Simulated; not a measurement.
LiBr: strain and displacement

```
Li Br
1.0
     0.00000    2.74450    2.74450
     2.74450    0.00000    2.74450
     2.74450    2.74450    0.00000
Li Br
1 1
Direct
  0.00000 0.00000 0.00000
  0.50000 0.50000 0.50000
```

Atom numbers follow the list: Li1, Br2.

The cell is COD entry 1011363, as deposited and not checked against the literature; nothing was relaxed. It is an old determination, and later ones may differ.

Level of theory: DFT, PBE, all-electron LAPW, scalar-relativistic.

Sampling and basis: a Γ-centred 8×8×8 k mesh, Fermi–Dirac smearing of 0.03 eV, basis error target 1 meV/atom, no spin polarisation.

The unchanged cell is at 0.32 GPa, so energy changes include a term −P ΔV where the volume moves.

Semilocal functionals give too small gaps.

x, y and z are the Cartesian axes of the cell as listed; fractional coordinates follow a strain, and an engineering shear is twice the off-diagonal strain component.

With xy engineering shear strain of -1.5 %: energy change under 1 meV/atom; stress change (xx, yy, zz, yz, xz, xy) 0.01, 0.01, 0.00, 0.00, 0.00, 0.29 GPa, compression positive; gap on the k mesh 4.97 → 4.92 eV.

(1) With this change (x and y strained by +4 %, z held), what becomes of the energy and stress and gap?

(2) With this change (atom 1 (Li) moved by (0.0566, 0.0566, 0.0000) Å), what becomes of the energy and stress and forces and gap?

(3) What force constant does this one finite step give for Li1 along its displacement (all its periodic images move with it)?

Answers

(1) Energy change +8 meV/atom; stress change (xx, yy, zz, yz, xz, xy) -1.92, -1.92, -1.33, 0.00, 0.00, 0.00 GPa, compression positive; gap on the k mesh 4.97 → 4.61 eV.

(2) Energy change under 1 meV/atom; stress change (xx, yy, zz, yz, xz, xy) 0.08, 0.08, -0.01, 0.00, 0.00, 0.00 GPa, compression positive; change of the force on Li1 (-0.030, -0.030, 0.000) eV/Å; gap on the k mesh 4.97 → 4.96 eV.

(3) k = −ΔF·u/|u|² = 0.53 eV/Å², so the force pulls the atom back.

Time and hardware: 4 timed runs behind this (inputs of 2 atoms) took 5.3 to 14 s of wall time each, on one thread of Arm Neoverse V1 (where recorded). Launch command: `dft run input.yaml --threads 1 --pin off --max-ram 2048MiB --backend cpu --events-out ev --progress --plain --runs-dir out`. Some hosts were shared, and the program was a development build.
